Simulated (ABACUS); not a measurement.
# SnP (I4mm) in ABACUS: reference runs

Aim: a first look at SnP with PBE, on the cell as given and on a disturbed one.

All numbers are computed with ABACUS 3.10.1; they aren't measurements. Logs are shortened: lines on timing, memory, paths and dates and some standing lists are left out, and cuts for length are marked.

**1. Starting point**

It takes space group I4mm (No. 107, tetragonal). Conventional cell: a = 3.841 Å, b = 3.841 Å, c = 6.070 Å, α = 90.00°, β = 90.00°, γ = 90.00°. Sn (site symmetry 4mm) is surrounded by 5 P at 2.61 to 2.75 Å. Around P (site symmetry 4mm) lie 5 Sn at 2.61 to 2.75 Å.

The cell comes from a database or a generator and needn't be the stable form of this composition.

**2. Single point, PBE**

File INPUT:

```
INPUT_PARAMETERS
suffix              SnP
calculation         scf
basis_type          pw
pseudo_dir          ./
symmetry            1
dft_functional      pbe
ecutwfc             73
pseudo_rcut         10
nspin               1
nbands              14
ks_solver           dav
smearing_method     fd
smearing_sigma      0.00367493
scf_thr             1e-08
scf_nmax            100
mixing_type         broyden
mixing_beta         0.7
cal_force           1
cal_stress          1
out_chg             1
out_pot             2
out_elf             1
```

File STRU:

```
ATOMIC_SPECIES
Sn 118.7100 Sn.upf
P 30.9738 P.upf

LATTICE_CONSTANT
1.8897261246

LATTICE_VECTORS
-1.9203422812 1.9203422812 3.0350411077
1.9203422812 -1.9203422812 3.0350411077
1.9203422812 1.9203422812 -3.0350411077

ATOMIC_POSITIONS
Direct

Sn
0.0
1
0.0006089000 0.0006089000 0.0000000000 1 1 1

P
0.0
1
0.5713921000 0.5713921000 0.0000000000 1 1 1
```

File KPT:

```
K_POINTS
0
Gamma
10 10 10 0 0 0
```

Potentials or basis: PseudoDojo NC SR 0.4.1 PBE standard, plane waves.

On the command line:

```sh
$ OMP_NUM_THREADS=1 mpirun -np 4 abacus > log
```

running log:

```text
ABACUS v3.10.1

               Atomic-orbital Based Ab-initio Computation at UStc

 ------------------------------------------------------------------------------------

 READING GENERAL INFORMATION
                           global_out_dir = OUT.SnP/
                           global_in_card = INPUT
                               pseudo_dir = ./
                              orbital_dir =
                                    DSIZE = 4
                                    GSIZE = 1

 READING UNITCELL INFORMATION
                                    ntype = 2
                  lattice constant (Bohr) = 1.88973
              lattice constant (Angstrom) = 1

 READING ATOM TYPE 1
                               atom label = Sn
                      L=0, number of zeta = 1
                      L=1, number of zeta = 1
                      L=2, number of zeta = 1
             number of atom for this type = 1

 READING ATOM TYPE 2
                               atom label = P
                      L=0, number of zeta = 1
                      L=1, number of zeta = 1
                      L=2, number of zeta = 1
             number of atom for this type = 1

                        TOTAL ATOM NUMBER = 2
DIRECT COORDINATES
    atom                   x                   y                   z     mag                  vx                  vy                  vz
taud_Sn1            0.0006089000        0.0006089000        0.0000000000  0.0000        0.0000000000        0.0000000000        0.0000000000
taud_P1            0.5713921000        0.5713921000        0.0000000000  0.0000        0.0000000000        0.0000000000        0.0000000000

                          Volume (Bohr^3) = 302.119
                             Volume (A^3) = 44.7694

 Lattice vectors: (Cartesian coordinate: in unit of a_0)
             -1.92034            +1.92034            +3.03504
             +1.92034            -1.92034            +3.03504
             +1.92034            +1.92034            -3.03504
 Reciprocal vectors: (Cartesian coordinate: in unit of 2 pi/a_0)
                   +0            +0.26037           +0.164742
             +0.26037                  +0           +0.164742
             +0.26037            +0.26037                  +0
 The esolver type has been set to : ksdft_pw

                PAO radial cut off (Bohr) = 10

 Read in pseudopotential file is Sn.upf
                     pseudopotential type = NC
          exchange-correlation functional = PBE
                 nonlocal core correction = 1
                        valence electrons = 14
                                     lmax = 2
                           number of zeta = 3
                     number of projectors = 6
                           L of projector = 0
[... 5 lines left out ...]
                PAO radial cut off (Bohr) = 10

 Read in pseudopotential file is P.upf
                     pseudopotential type = NC
          exchange-correlation functional = PBE
                 nonlocal core correction = 1
                        valence electrons = 5
                                     lmax = 2
                           number of zeta = 2
                     number of projectors = 6
                           L of projector = 0
                           L of projector = 0
                           L of projector = 1
                           L of projector = 1
                           L of projector = 2
                           L of projector = 2
     initial pseudo atomic orbital number = 13

 SETUP THE ELECTRONS NUMBER
            electron number of element Sn = 14
      total electron number of element Sn = 14
             electron number of element P = 5
       total electron number of element P = 5
            AUTOSET number of electrons:  = 19
                           occupied bands = 10
                                   NBANDS = 14
                                   NLOCAL = 18

%%%%%%%%%%%%%%%%%%%%%%%%%%%%%%%%%%%%%%%%%%%%%%%%%%%%%%%%%%%%%%%%%%%%%%%%%%%%%%%%%%%%%%%%%%%%%%%%%%%%%%%%%%
 Warning: the number of valence electrons in pseudopotential > 4 for Sn: [Kr] 4d10 5s2 5p2
 Pseudopotentials with additional electrons can yield (more) accurate outcomes, but may be less efficient.
 If you're confident that your chosen pseudopotential is appropriate, you can safely ignore this warning.
%%%%%%%%%%%%%%%%%%%%%%%%%%%%%%%%%%%%%%%%%%%%%%%%%%%%%%%%%%%%%%%%%%%%%%%%%%%%%%%%%%%%%%%%%%%%%%%%%%%%%%%%%%

 SETUP THE PLANE WAVE BASIS
 energy cutoff for charge/potential (unit:Ry) = 292
            fft grid for charge/potential = [ 45, 45, 45 ]
                        fft grid division = [ 1, 1, 1 ]
        big fft grid for charge/potential = [ 45, 45, 45 ]
                                     nbxx = 24300
                                     nrxx = 24300

 SETUP PLANE WAVES FOR CHARGE/POTENTIAL
                    number of plane waves = 25391
                         number of sticks = 1353

 PARALLEL PW FOR CHARGE/POTENTIAL
[... 82 lines left out ...]
     IBZ    DIRECT_X    DIRECT_Y    DIRECT_Z  WEIGHT  ibz2bz
       1  0.00000000  0.00000000  0.00000000  0.0010       0
       2 -0.10000000  0.00000000  0.10000000  0.0080       1
       3 -0.20000000  0.00000000  0.20000000  0.0080       2
       4 -0.30000000  0.00000000  0.30000000  0.0080       3
       5 -0.40000000  0.00000000  0.40000000  0.0080       4
       6  0.50000000  0.00000000  0.50000000  0.0040       5
[... 22 lines left out ...]
      29  0.50000000  0.40000000  0.10000000  0.0160      45
      30 -0.40000000  0.40000000  0.00000000  0.0040      46
[... 72 further k points ...]

                               nkstot now = 102
[... K-POINTS DIRECT COORDINATES: 102 rows ...]

           k-point number in this process = 102
       minimum distributed K point number = 102
[... stars of the k points ...]

[... K-POINTS CARTESIAN COORDINATES: 102 rows ...]

[... K-POINTS DIRECT COORDINATES: 102 rows ...]

 SETUP PLANE WAVES FOR WAVE FUNCTIONS
     energy cutoff for wavefunc (unit:Ry) = 73
              fft grid for wave functions = [ 45, 45, 45 ]
                    number of plane waves = 4927
                         number of sticks = 459

 PARALLEL PW FOR WAVE FUNCTIONS
     PROC   COLUMNS(POT)             PW
        1            115           1232
        2            115           1232
        3            115           1232
        4            114           1231
 --------------- sum -------------------
        4            459           4927

 SETUP NONLOCAL PSEUDOPOTENTIALS IN PLANE WAVE BASIS
 Sn non-local projectors:
 projector 1 L=0
 projector 2 L=0
 projector 3 L=1
 projector 4 L=1
 projector 5 L=2
 projector 6 L=2
 P non-local projectors:
 projector 1 L=0
 projector 2 L=0
 projector 3 L=1
 projector 4 L=1
 projector 5 L=2
 projector 6 L=2
      TOTAL NUMBER OF NONLOCAL PROJECTORS = 36

 Init Non-Local PseudoPotential table :
 Init Non-Local-Pseudopotential done.

                                     npwx = 826

 Make real space PAO into reciprocal space.
       max mesh points in Pseudopotential = 1001
     dq(describe PAO in reciprocal space) = 0.01
                                    max q = 1030

 number of pseudo atomic orbitals for Sn is 3
WARNING: norm of atomic wavefunction # 2 of atomic type Sn is 0.999999, renormalized
WARNING: norm of atomic wavefunction # 3 of atomic type Sn is 0.999616, renormalized

 number of pseudo atomic orbitals for P is 2
WARNING: norm of atomic wavefunction # 2 of atomic type P is 0.999977, renormalized

 -------------------------------------------
 SELF-CONSISTENT
 -------------------------------------------
                                 init_chg = atomic

 PW ALGORITHM --------------- ION=   1  ELEC=   1--------------------------------
 Notice: Threshold on eigenvalues was too large.
 hsover_error=0.19 > DRHO=0.0551281
 Origin diag ethr = 0.01
 New diag ethr = 0.000290148

 Density error is 0.0546964802452
                          Error Threshold = 0.000290147713932
----------------------------------------------------------
     Energy           Rydberg                 eV
----------------------------------------------------------
 E_KohnSham     -171.4538699021      -2332.7495748199
 E_Harris       -172.4713597997      -2346.5932350840
 E_Fermi        0.7205786352         9.8039752957
----------------------------------------------------------
[... 63 lines left out ...]
 Density error is 3.04412958113e-09
                          Error Threshold = 2.43590604812e-10
----------------------------------------------------------
     Energy           Rydberg                 eV
----------------------------------------------------------
 E_KohnSham     -171.4680314681      -2332.9422528093
 E_KS(sigma->0) -171.4678993569      -2332.9404553446
 E_Harris       -171.4678527314      -2332.9398209717
 E_band         -5.6015464426        -76.2129492312
 E_one_elec     -52.8735474015       -719.3815181330
 E_Hartree      38.4570807732        523.2354269622
 E_xc           -48.2153158903       -656.0030269783
 E_Ewald        -108.8359847272      -1480.7895397308
 E_entropy(-TS) -0.0002642223        -0.0035949294
 E_descf        0.0000000000         0.0000000000
 E_exx          0.0000000000         0.0000000000
 E_Fermi        0.7343853301         9.9918250168
----------------------------------------------------------

 charge density convergence is achieved
 final etot is -2332.9422528 eV
 EFERMI = 9.9918250168 eV
The vacuum level is 8.7645247237 eV

 STATE ENERGY(eV) AND OCCUPATIONS    NSPIN == 1
 1/102 kpoint (Cartesian) = 0.0000 0.0000 0.0000 (792 pws)
       1       -11.6928     0.00200000
       2       -11.6883     0.00200000
       3       -11.6727     0.00200000
       4       -11.6650     0.00200000
       5       -11.6650     0.00200000
       6       -3.13169     0.00200000
       7        7.93788     0.00200000
       8        8.43748     0.00200000
       9        8.43748     0.00200000
      10        8.89989     0.00200000
      11        13.7659    3.30797e-36
      12        14.6203    1.25482e-43
      13        14.6203    1.25482e-43
      14        15.1632    2.41374e-48
[... 66 lines left out ...]
       1       -11.7024     0.00800000
       2       -11.6924     0.00800000
       3       -11.6692     0.00800000
       4       -11.6445     0.00800000
       5       -11.6428     0.00800000
       6      -0.894702     0.00800000
       7        1.50151     0.00800000
       8        7.95892     0.00800000
       9        9.14391     0.00800000
      10        10.6133    3.20182e-08
      11        11.7858    2.09459e-18
      12        12.0937    4.43299e-21
      13        12.8187    2.23338e-27
      14        19.0029    4.30179e-81

[... levels at 96 further k points ...]

------------------------------------------------------------------------------------------
 TOTAL-FORCE (eV/Angstrom)
------------------------------------------------------------------------------------------
                       Sn1         0.0000000000         0.0000000000         0.1335265894
                        P1         0.0000000000         0.0000000000        -0.1335265894
------------------------------------------------------------------------------------------

----------------------------------------------------------------
 TOTAL-STRESS (KBAR)
----------------------------------------------------------------
        16.9958014107         0.0000000000        -0.0000000000
         0.0000000000        16.9958014107         0.0000000000
         0.0000000000         0.0000000000        15.3437392321
----------------------------------------------------------------
 TOTAL-PRESSURE: 16.445114 KBAR

 --------------------------------------------
 !FINAL_ETOT_IS -2332.9422528093064102 eV
 --------------------------------------------
```

It took 71 s on 4 MPI ranks of Intel Xeon Platinum 8259CL at 2.50GHz (Skylake/Cascade Lake), shared host; peak memory 0.32 GiB.

Results:

```
Free energy            : -2332.9423 eV
Pressure               : 1.6 GPa
Largest force          : 0.134 eV/Å
Band gap on the k mesh : none (metal or under the smearing width)
```

Forces in eV/Å, atoms in the order of the input:
```
Sn   0.000  0.000  0.134
P    0.000  0.000 -0.134
```

Stress tensor (GPa, compression positive):
```
1.70 0.00 0.00
0.00 1.70 0.00
0.00 0.00 1.53
```

**3. Single point, PBE (atoms moved at random, drawn with an rms of 0.05 Å)**

INPUT is that of step 2.

STRU, as its differences from that of step 2:

```diff
@@ -18,3 +18,3 @@
 1
-0.0006089000 0.0006089000 0.0000000000 1 1 1
+-0.0114750000 0.0125820000 0.0012850000 1 1 1
 
@@ -23,2 +23,2 @@
 1
-0.5713921000 0.5713921000 0.0000000000 1 1 1
+0.5775240000 0.5668630000 -0.0098860000 1 1 1
```

KPT is that of step 2.

Potentials or basis: PseudoDojo NC SR 0.4.1 PBE standard, plane waves.

On the command line:

```sh
$ OMP_NUM_THREADS=1 mpirun -np 4 abacus > log
```

running log:

```text
ABACUS v3.10.1

               Atomic-orbital Based Ab-initio Computation at UStc

 ------------------------------------------------------------------------------------

 READING GENERAL INFORMATION
                           global_out_dir = OUT.SnP/
                           global_in_card = INPUT
                               pseudo_dir = ./
                              orbital_dir =
                                    DSIZE = 4
                                    GSIZE = 1

 READING UNITCELL INFORMATION
                                    ntype = 2
                  lattice constant (Bohr) = 1.88973
              lattice constant (Angstrom) = 1

 READING ATOM TYPE 1
                               atom label = Sn
                      L=0, number of zeta = 1
                      L=1, number of zeta = 1
                      L=2, number of zeta = 1
             number of atom for this type = 1

 READING ATOM TYPE 2
                               atom label = P
                      L=0, number of zeta = 1
                      L=1, number of zeta = 1
                      L=2, number of zeta = 1
             number of atom for this type = 1

                        TOTAL ATOM NUMBER = 2
[... 338 lines left out ...]
 E_exx          0.0000000000         0.0000000000
 E_Fermi        0.7365910546         10.0218354383
----------------------------------------------------------

 charge density convergence is achieved
 final etot is -2332.9147902 eV
 EFERMI = 10.021835438 eV
The vacuum level is 8.3216414467 eV

 STATE ENERGY(eV) AND OCCUPATIONS    NSPIN == 1
 1/504 kpoint (Cartesian) = 0.0000 0.0000 0.0000 (792 pws)
       1       -11.6957     0.00200000
       2       -11.6860     0.00200000
       3       -11.6708     0.00200000
       4       -11.6634     0.00200000
       5       -11.6625     0.00200000
       6       -3.16138     0.00200000
       7        7.95782     0.00200000
       8        8.41508     0.00200000
       9        8.48486     0.00200000
      10        8.86351     0.00200000
      11        13.7015    2.18858e-35
      12        14.3907    2.25832e-41
      13        14.5323    1.33059e-42
      14        15.2268    1.23436e-48
[... 66 lines left out ...]
       1       -11.7038     0.00200000
       2       -11.6911     0.00200000
       3       -11.6684     0.00200000
       4       -11.6437     0.00200000
       5       -11.6396     0.00200000
       6      -0.987146     0.00200000
       7        1.60618     0.00200000
       8        7.83193     0.00200000
       9        9.16048     0.00200000
      10        10.5048    1.27699e-07
      11        11.7499    1.95406e-18
      12        12.2011    2.35503e-22
      13        12.9356    9.82239e-29
      14        18.8906    1.85132e-80

[... levels at 498 further k points ...]

------------------------------------------------------------------------------------------
 TOTAL-FORCE (eV/Angstrom)
------------------------------------------------------------------------------------------
                       Sn1        -0.3168625988         0.1697672593         0.3726972353
                        P1         0.3168625988        -0.1697672593        -0.3726972353
------------------------------------------------------------------------------------------

----------------------------------------------------------------
 TOTAL-STRESS (KBAR)
----------------------------------------------------------------
        18.6217650220        -5.4656724772        -2.2367066261
        -5.4656724772        18.7946852988         1.0545178539
        -2.2367066261         1.0545178539        32.3791433004
----------------------------------------------------------------
 TOTAL-PRESSURE: 23.265198 KBAR

 --------------------------------------------
 !FINAL_ETOT_IS -2332.9147901810556505 eV
 --------------------------------------------
```

stdout:

```text
ABACUS v3.10.1

               Atomic-orbital Based Ab-initio Computation at UStc

%%%%%%%%%%%%%%%%%%%%%%%%%%%%%%%%%%%%%%%%%%%%%%%%%%%%%%%%%%%%%%%%%%%%%%%%%%%%%%%%%%%%%%%%%%%%%%%%%%%%%%%%%
 Warning: the number of valence electrons in pseudopotential > 4 for Sn: [Kr] 4d10 5s2 5p2
[... 33 lines left out ...]
 TOTAL-STRESS (KBAR)
----------------------------------------------------------------
        18.6217650220        -5.4656724772        -2.2367066261
        -5.4656724772        18.7946852988         1.0545178539
        -2.2367066261         1.0545178539        32.3791433004
----------------------------------------------------------------
 TOTAL-PRESSURE: 23.265198 KBAR
```

Wall time 5.3 min (4 MPI ranks of Intel Xeon Platinum 8259CL at 2.50GHz (Skylake/Cascade Lake), shared host); peak memory 0.68 GiB.

Results:

```
Free energy            : -2332.9148 eV
Pressure               : 2.3 GPa
Largest force          : 0.518 eV/Å
Band gap on the k mesh : none (metal or under the smearing width)
```

Forces in eV/Å, atoms in the order of the input:
```
Sn  -0.317  0.170  0.373
P    0.317 -0.170 -0.373
```

Stress tensor (GPa, compression positive):
```
 1.86 -0.55 -0.22
-0.55  1.88  0.11
-0.22  0.11  3.24
```
